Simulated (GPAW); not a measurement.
TiB2:

```
CELL_PARAMETERS angstrom
3.02920 0.00000 0.00000
-1.51460 2.62336 0.00000
0.00000 0.00000 3.22840
ATOMIC_POSITIONS crystal
Ti 0.00000 0.00000 0.00000
B 0.66667 0.33333 0.50000
B 0.33333 0.66667 0.50000
```

| Property | Result |
| --- | --- |
| Program | GPAW 26.7.0 |
| Task | relaxation of cell and atoms |
| Functional | PBEsol |
| Dispersion | D4 |
| Potentials or basis | PAW data sets generated in the run's folder for this functional |
| Cutoff | 800 eV |
| Basis | pw |
| k mesh | 7 × 7 × 6 |
| Occupations | fermi-dirac, width 0.05 eV |
| Spin | no spin polarisation |

At the start: pressure -8.9 GPa; volume 8.55 Å³/atom.

Task: How do energy, volume and symmetry change on relaxing?

Result: Over 6 steps the energy falls by 9.0 meV/atom and the volume is 8.25 Å³/atom (-3.5 %); space group P6/mmm (No. 191, to 0.05 Å).

The path:
| step | energy change (eV) | largest force (eV/Å) | pressure (GPa) | volume (Å³) |
| --- | --- | --- | --- | --- |
| 1 | 0.0000 | 0.0000 | -8.88 | 25.66 |
| 2 | -0.0087 | 0.0000 | -7.27 | 25.48 |
| 3 | -0.0254 | 0.0000 | 0.70 | 24.70 |
| 4 | -0.0259 | 0.0000 | 0.42 | 24.72 |
| 5 | -0.0271 | 0.0000 | -0.28 | 24.76 |
| 6 | -0.0271 | 0.0000 | -0.10 | 24.74 |

Final structure:
```
CELL_PARAMETERS angstrom
3.00782 0.00000 0.00000
-1.50391 2.60485 0.00000
0.00000 0.00000 3.15823
ATOMIC_POSITIONS crystal
Ti 0.00000 0.00000 0.00000
B 0.66667 0.33333 0.50000
B 0.33333 0.66667 0.50000
```

Caveat: the real-space grid changes only in steps as the cell moves; pairwise dispersion overbinds metals, which lowers pressure and volume.

The PBEsol+D4 cell relaxation behind this (3 atoms in its input) took 81 s of wall time on one thread of Intel Xeon 6975P-C (Granite Rapids). The host was shared with other jobs, which can slow a run.
